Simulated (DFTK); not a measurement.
# Bi2O3 (P-3m1) in DFTK: reference runs

Aim: a first look at Bi2O3 with PBEsol, on the cell as given.

Everything below comes from runs of DFTK 0.8.2. Logs are shortened: lines on timing, memory, paths and dates and some standing lists are left out, and cuts for length are marked.

### Step 1. Starting point

Symmetry: P-3m1, No. 164, trigonal system. Conventional cell: a = 3.854 Å, b = 3.854 Å, c = 5.927 Å, α = 90.00°, β = 90.00°, γ = 120.00°. Bi (site symmetry 3m) is surrounded by 4 O at 2.30 to 2.34 Å. O (site symmetry -3m) has 6 Bi at 2.65 Å as nearest neighbours. O (site symmetry 3m) is surrounded by 4 Bi at 2.30 to 2.34 Å.

Measurements of this composition are mostly on another form, of space group No. 14.

### Step 2. Single point, PBEsol

Input file run.jl:

```julia
using DFTK
using PseudoPotentialData
using Unitful, UnitfulAtomic
using LinearAlgebra, Printf
include("save.jl")
disable_threading()

# lattice vectors are the columns
lattice = austrip(1u"Å") * [  3.8535231672  -1.9267615836            0.0;
                      0.0   3.3372489569            0.0;
                      0.0            0.0   5.9272598622]
symbols   = [:Bi, :Bi, :O, :O, :O]
positions = [[0.3333333333, 0.6666666667, 0.24351765],
             [0.6666666667, 0.3333333333, 0.75648235],
             [0.0, 0.0, 0.0],
             [0.3333333333, 0.6666666667, 0.63151871],
             [0.6666666667, 0.3333333333, 0.36848129]]
pseudopotentials = PseudoFamily("dojo.nc.sr.pbesol.v0_4_1.standard.upf")
elements = Dict(s => ElementPsp(s, pseudopotentials) for s in unique(symbols))
atoms    = [elements[s] for s in symbols]

build_model(lattice, positions; symmetries=true) =
    model_DFT(lattice, atoms, positions;
              functionals=PBEsol(),
              temperature=austrip(0.05u"eV"),
              smearing=Smearing.FermiDirac(),
              symmetries)
Ecut  = 42.0  # hartree
kgrid = [8, 8, 5]
tol   = 1e-6
to_GPa = ustrip(uconvert(u"GPa", 1u"hartree/bohr^3"))

model = build_model(lattice, positions)
basis = PlaneWaveBasis(model; Ecut, kgrid)
display(basis)
scfres = self_consistent_field(basis;
                               tol,
                               nbandsalg=AdaptiveBands(model; n_bands_converge=30))
display(scfres.energies)
@printf "Fermi level: %.6f eV\n" ustrip(auconvert(u"eV", something(scfres.εF, NaN)))
forces = compute_forces_cart(scfres)
println("Forces (eV/Å)")
for (s, f) in zip(symbols, forces)
    @printf "%-3s %12.6f %12.6f %12.6f\n" s ustrip.(auconvert.(u"eV/Å", f))...
end
stress = compute_stresses_cart(scfres)
println("Stress (GPa)")
display(round.(stress * to_GPa; digits=4))
println("Levels at the first k-point (eV): ", round.(ustrip.(auconvert.(u"eV", scfres.eigenvalues[1][1:scfres.n_bands_converge])); digits=4))
save_scf!(scfres; forces, stress)
```

Potentials or basis: dojo.nc.sr.pbesol.v0_4_1.standard.upf (PBEsol).

Started as:

```sh
> julia --threads=1 run.jl  # save.jl only writes the numbers to a file and isn't shown; printed stress counts tension as positive; times include loading and compiling
```

Standard output:

```text
PlaneWaveBasis discretization:

    Ecut                 : 42.0 Ha
    fft_size             : (45, 45, 72), 145800 total points
    kgrid                : MonkhorstPack([8, 8, 5])
    num.   red. kpoints  : 320
    num. irred. kpoints  : 40

    Discretized Model(gga_x_pbe_sol+gga_c_pbe_sol, 3D):
        lattice (in Bohr)    : [7.2821    , -3.64105  , 0         ]
                               [0         , 6.30649   , 0         ]
                               [0         , 0         , 11.2009   ]
        unit cell volume     : 514.4 Bohr³

        atoms                : Bi₂O₃
        pseudopot. family    : PseudoFamily("dojo.nc.sr.pbesol.v0_4_1.standard.upf")

        num. electrons       : 48
        spin polarization    : none
        temperature          : 0.0018375 Ha
        smearing             : DFTK.Smearing.FermiDirac()

        terms                : Kinetic()
                               AtomicLocal()
                               AtomicNonlocal()
                               Ewald(nothing)
                               PspCorrection()
                               Hartree()
                               Xc(gga_x_pbe_sol, gga_c_pbe_sol)
                               Entropy()
n     Energy            log10(ΔE)   log10(Δρ)   Diag   Δtime
---   ---------------   ---------   ---------   ----   ------
  1   -212.8442370855                   -0.30    4.9    35.1s
  2   -213.2625201488       -0.38       -0.86    2.9    20.0s
  3   -213.2783529049       -1.80       -1.24    2.1    20.3s
  4   -213.2807326948       -2.62       -1.96    2.0    16.9s
  5   -213.2807876268       -4.26       -2.24    1.0    14.4s
  6   -213.2807941265       -5.19       -2.60    1.6    14.9s
  7   -213.2807971394       -5.52       -3.03    1.1    18.2s
  8   -213.2807976542       -6.29       -3.44    2.1    16.4s
  9   -213.2807977248       -7.15       -4.11    1.4    14.2s
 10   -213.2807977319       -8.15       -4.30    2.6    20.4s
 11   -213.2807977330       -8.94       -4.85    1.0    14.4s
 12   -213.2807977332       -9.90       -5.32    1.6    15.0s
 13   -213.2807977332      -10.52       -6.06    2.0    20.0s
Energy breakdown (in Ha):
    Kinetic             111.4802535
    AtomicLocal         -126.3209128
    AtomicNonlocal      -38.2893069
    Ewald               -153.8786047
    PspCorrection       9.7502143
    Hartree             39.3075213
    Xc                  -55.3299624
    Entropy             -0.0000000

    total               -213.280797733184
Fermi level: 6.425323 eV
Forces (eV/Å)
Bi      0.000000    -0.000000    -0.162000
Bi     -0.000001     0.000001     0.162000
O      -0.000000     0.000000     0.000000
O       0.000000    -0.000000     0.037478
O      -0.000001     0.000000    -0.037478
Stress (GPa)
3×3 StaticArraysCore.SMatrix{3, 3, Float64, 9} with indices SOneTo(3)×SOneTo(3):
 0.1964  0.0      0.0
 0.0     0.1964   0.0
 0.0     0.0     -0.2377
Levels at the first k-point (eV): [-16.7807, -16.6443, -16.619, -16.619, -16.6143, -16.6143, -16.6088, -16.6088, -16.5405, -16.5405, -13.3803, -11.2413, -10.7862, -4.1022, -2.2156, 1.2039, 1.7967, 1.7967, 3.1615, 3.1615, 3.6319, 3.6319, 3.7513, 5.4089, 8.0107, 9.9671, 9.9671, 10.3659, 10.3659, 11.3008]
```

Wall time 6.8 min (1 thread of Intel Xeon Platinum 8488C (Sapphire Rapids), shared host); peak memory 3.2 GiB.

What came out:

- Free energy: -5803.6662 eV
- Pressure: -0.1 GPa
- Largest force: 0.162 eV/Å
- Band gap on the k mesh: 1.24 eV, indirect (least direct gap 1.69 eV)

Forces in eV/Å, atoms in the order of the input:
```
Bi   0.000  0.000 -0.162
Bi   0.000  0.000  0.162
O    0.000  0.000  0.000
O    0.000  0.000  0.037
O    0.000  0.000 -0.037
```

Levels at points of the mesh, in eV from the valence-band top:
```
            k point  band 20  band 21  band 22  band 23  band 24  band 25  band 26  band 27  band 28  band 29
 (0.00, 0.00, 0.00)    -2.64    -2.17    -2.17    -2.05    -0.39     2.21     4.16     4.16     4.56     4.56
(-0.50, 0.00, 0.00)    -2.90    -2.65    -2.04    -1.67     0.00     2.81     4.18     5.15     5.24     5.43
```

Caveat: the files of the heavy main-group elements may lack f projectors, which makes oxides come out too large; spin-orbit coupling is left out, which as a rule narrows the gap of such compounds by several tenths of an eV; an odd mesh through Γ misses points on the zone boundary, where band edges often lie.
